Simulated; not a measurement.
## LaGaO3 under changes of volume

One of the cells (11.987 Å³/atom); the others are scaled copies at fixed shape and fractional positions:

```xyz
5
Lattice="3.9135 0.0000 0.0000 0.0000 3.9135 0.0000 0.0000 0.0000 3.9135" Properties=species:S:1:pos:R:3 pbc="T T T"
La    1.9567    1.9567    1.9567
Ga    0.0000    0.0000    0.0000
O     1.9567    0.0000    0.0000
O     0.0000    0.0000    1.9567
O     0.0000    1.9567    0.0000
```

The cell comes from a database or a generator and needn't be the stable form of this composition.

```yaml
Program: an electronic-structure code
Functional: PBE
Potentials_or_basis: built-in PAW
Cutoff: "420 eV (not typed: the program's choice for these potentials)"
k_mesh: 7 × 7 × 7
Occupations: fermi-dirac, width 0.05 eV
Spin: no spin polarisation
```

```tsv
volume (Å³/atom)	energy over the lowest point (meV/atom)	pressure (GPa)	gap on the mesh (eV)
11.268	26.88	12.6	3.48
11.508	11.64	8.0	3.47
11.747	2.83	3.8	3.45
11.987	0.00	0.1	3.43
12.227	2.47	-3.3	3.33
12.467	?	?	?
12.706	21.03	-9.0	2.87
```

What does the run at 12.467 Å³/atom give?

Energy over the lowest point 9.57 meV/atom; pressure -6.3 GPa; gap on the mesh 3.10 eV.

Worked out: A Birch-Murnaghan fit of order 3 (a polynomial in V^(-2/3)) to the other rows has its minimum at 11.99 Å³/atom with B0 = V·E''(V) = 176 GPa and B' = 4.4. It gives 9.63 meV/atom at 12.467 Å³/atom, against the run's 9.57, and -dE/dV = -6.3 GPa, against -6.3. A parabola through the other rows of the gap, of slope -10.5 eV per unit of ln V there, gives 3.11 eV, against the run's 3.10.

Energies are extrapolated to zero smearing.

Caveats: odd divisions of the mesh miss points on the zone boundary, where band edges often lie, so the gap on the mesh can be too wide; spin-orbit coupling is left out, which moves the levels of the heavy elements.

A mesh can miss the band edges.

Time and hardware: 7 timed runs behind this (PBE single point; inputs of 5 atoms) took 1.3 to 1.8 s of wall time each (median 1.6 s), on 2 threads of Arm Neoverse V1. Launch command: `dft run input.yaml --threads 2 --pin off --max-ram 5120MiB --backend cpu --events-out ev --progress --plain --runs-dir out`. The hosts were shared, and the program was a development build.
